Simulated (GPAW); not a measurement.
Runs of GPAW 26.7.0 on GaP. The structure is hexagonal, space group P6_3mc (No. 186). The conventional cell has a = 3.842 Å, b = 3.842 Å, c = 6.333 Å, α = 90.00°, β = 90.00°, γ = 120.00°. Around Ga (site symmetry 3m) lie 4 P at 2.36 to 2.37 Å. P (site symmetry 3m) is surrounded by 4 Ga at 2.36 to 2.37 Å. Measurements of this composition are mostly on another form, of space group No. 216.

```csv
task,level,potentials or basis,spin,cell,optimizer,fmax,max steps,target pressure,band path,gap on the mesh (eV),pressure (GPa),relaxed volume (Å³/atom),largest force (eV/Å)
relaxation of cell and atoms,PBEint,"PAW data sets generated in the run's folder for this functional, pw",off,relaxed,BFGS,0.02 eV/Å,100,-,-,1.29,0.0,20.82,0.02
relaxation of cell and atoms,revPBE+D3(BJ),"the program's PAW data sets (release 1.2.1) made for this functional, pw",off,relaxed to -2 GPa,FIRE,0.01 eV/Å,60,-2 GPa,-,1.40,-2.0,-,-
relaxation of cell and atoms,LDA,"the program's PAW data sets (release 1.2.1) made for this functional, pw",off,relaxed,FIRE,0.01 eV/Å,40,-,-,(b),0.0,(c),-
band structure,TASK,"GPAW PAW data sets (gpaw-data 1.2.1), pw","SOC, no magnetisation",as given,-,-,-,-,"GMKGALHA,LM,KH",2.30,(a),-,0.02
relaxation of cell and atoms,AM05,"PAW data sets generated in the run's folder for this functional, pw",off,relaxed,BFGS,0.02 eV/Å,100,-,-,1.32,0.0,20.64,0.02
band structure,r4SCAN,"GPAW PAW data sets (gpaw-data 1.2.1), pw","SOC, no magnetisation",as given,-,-,-,-,"GMKGALHA,LM,KH",1.71,1.1,-,-
band structure,PW91,"PAW data sets generated in the run's folder for this functional, pw","SOC, no magnetisation",as given,-,-,-,-,"GMKGALHA,LM,KH",1.36,(d),-,0.01
```

Alike in all rows: k mesh 6 × 6 × 3; cutoff (eV) 600; smearing fermi-dirac 0.05 eV.

Task: Fill in the values left out.

Result: (a) 5.7; (b) 1.27; (c) 20.06; (d) 4.3.

Caveats: the data sets keep Ga 3d, Li 1s and Be 1s frozen, and some such compounds lay over 1.5 % in volume off other programs; the real-space grid changes only in steps as the cell moves (some runs); an odd mesh through Γ misses points on the zone boundary, where band edges often lie (some runs); spin-orbit coupling was added after a scalar SCF, so levels and gaps hold it while energy, forces, pressure and moments don't (some runs); this program's spin-orbit splittings come out too wide for heavy elements (some runs); the PAW data sets were made with another functional, which shifts forces and pressure a little (some runs); the forces don't sum to zero, a sign of grid noise (some runs).

A k mesh can miss the band edges, and rows without SOC leave out spin-orbit coupling on Ga.

Runs at the PBE level aren't shown here.

Wall time of the runs with 4 atoms in the input: AM05 cell relaxation, 47 s; PBEint cell relaxation, 54 s; LDA cell relaxation, 65 s; PW91 band structure, 75 s; revPBE+D3(BJ) cell relaxation, 2.4 min; TASK band structure, 2.6 min; r4SCAN band structure, 2.9 min. They ran on one thread of AMD EPYC 7R13 (Zen 3) or Intel Xeon Platinum 8488C (Sapphire Rapids). Each time covers all that its run computed. The hosts were shared, so the times are rough.
